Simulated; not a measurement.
Single points with PBE, PAW, spin-restricted, at the geometries given.

**Question.** Which of them gave these results: no gap, pressure 2.1 GPa, largest force 0.00 eV/Å, largest positive Bader charge +1.47 e?
A.
ZrW2 (420 eV, 8×8×8 mesh on the cell that ran, as a rule the primitive one, fermi-dirac 0.1 eV)
```
W Zr
1.0
     0.00000    3.80890    3.80890
     3.80890    0.00000    3.80890
     3.80890    3.80890    0.00000
W Zr
4 2
Direct
  0.62500 0.62500 0.62500
  0.12500 0.62500 0.62500
  0.62500 0.62500 0.12500
  0.62500 0.12500 0.62500
  0.00000 0.00000 0.00000
  0.25000 0.25000 0.25000
```
B.
LaSb (420 eV, 7×7×7 mesh on the cell that ran, as a rule the primitive one, cold 0.026 eV)
```cif
data_structure
_symmetry_space_group_name_H-M 'Fm-3m'
_symmetry_Int_Tables_number 225
_cell_length_a 6.4674
_cell_length_b 6.4674
_cell_length_c 6.4674
_cell_angle_alpha 90.000
_cell_angle_beta 90.000
_cell_angle_gamma 90.000
_cell_volume 270.51
loop_
_atom_site_label
_atom_site_type_symbol
_atom_site_symmetry_multiplicity
_atom_site_Wyckoff_symbol
_atom_site_fract_x
_atom_site_fract_y
_atom_site_fract_z
_atom_site_occupancy
La1 La 4 a 0.00000 0.00000 0.00000 1
Sb1 Sb 4 b 0.50000 0.00000 0.00000 1
```
C.
Bi (420 eV, 10×10×6 mesh on the cell that ran, as a rule the primitive one, gaussian 0.0404 eV)
Space group P6_3/mmc (No. 194). a = 3.844 Å, b = 3.844 Å, c = 6.040 Å, α = 90.00°, β = 90.00°, γ = 120.00°
```tsv
atom	site	symmetry	x	y	z
Bi	2d	-6m2	0.3333	0.6667	0.7500
```

**Answer.** B. The others gave Bi: no gap, -6.6 GPa; ZrW2: no gap, 3.2 GPa.

Origins: Bi, a known structure type with other elements, at an estimated volume; ZrW2, a database entry at a rescaled volume; LaSb, a database entry at a rescaled volume.

Time and hardware: 3 timed runs behind this (inputs of 2 to 6 atoms) needed 10 to 50 s of wall time each, on one thread (processor not recorded). The program was a development build.
